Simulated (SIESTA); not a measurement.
The system is BaC2.

```xyz
3
Lattice="2.6188 1.5120 2.4860 -2.6188 1.5120 2.4860 0.0000 -3.0239 2.4860" Properties=species:S:1:pos:R:3 pbc="T T T"
Ba    0.0000    0.0000    0.0000
C     0.0000    0.0000    3.0955
C     0.0000    0.0000    4.3624
```

The cell comes from a database or a generator and needn't be the stable form of this composition.

| Property | Result |
| --- | --- |
| Program | SIESTA 5.4.2 |
| Task | single point |
| Functional | PBE |
| Potentials or basis | PseudoDojo 0.4 standard (PBE files) |
| Basis | DZP (energy shift 0.002 Ry; d shell added on Ba) |
| Grid cutoff | 500 Ry |
| Energy shift | 0.002 Ry |
| k mesh | 7 × 7 × 7 |
| Occupations | fermi-dirac, width 0.05 eV |
| Spin | no spin polarisation |

On this cell: pressure 3.3 GPa; largest force 2.718 eV/Å; band gap on the k mesh 1.43 eV, indirect (least direct gap 2.24 eV).

The same run follows on a disturbed copy (atoms moved at random, drawn with an rms of 0.05 Å):

```
Ba C
1.0
     2.61882    1.51197    2.48595
    -2.61882    1.51197    2.48595
     0.00000   -3.02395    2.48595
Ba C
1 2
Cartesian
  -0.0157 0.0327 0.0235
  -0.0433 -0.0055 3.0732
  0.0220 -0.0082 4.3716
```

Problem. What does the disturbed cell give?

Solution. The energy moves by -13.0 meV/atom; pressure 0.7 GPa; largest force 0.167 eV/Å; band gap on the k mesh 1.32 eV, indirect (least direct gap 1.97 eV).

Forces in eV/Å, atoms in the order of the input:
```
Ba   0.012 -0.070 -0.059
C    0.104  0.037 -0.056
C   -0.116  0.033  0.116
```

Stress tensor (GPa, compression positive):
```
 0.39  0.13  0.46
 0.13  0.44 -0.01
 0.46 -0.01  1.17
```

Caveats: this set's barium file shifts pressures by up to 1 GPa against other sets; semicore shells carry a single zeta, which can move pressures by several GPa and volumes by a few percent; spin-orbit coupling is left out, which moves the levels of the heavy elements; an odd mesh through Γ misses points on the zone boundary, where band edges often lie; the basis of atomic orbitals isn't converged, which shifts pressures, moduli and gaps; forces of over 1 eV/Å show positions far from the minimum, so gaps and moduli don't describe the material at rest (some runs).

Run times: of two timed runs behind this (PBE single point; inputs of 3 atoms), the shorter took 38 s of wall time and the longer 41 s, on one thread of Arm Neoverse V1. Launch command: `siesta < BaC2.fdf > BaC2.out 2>&1`. The hosts were shared with other jobs, which can slow a run.
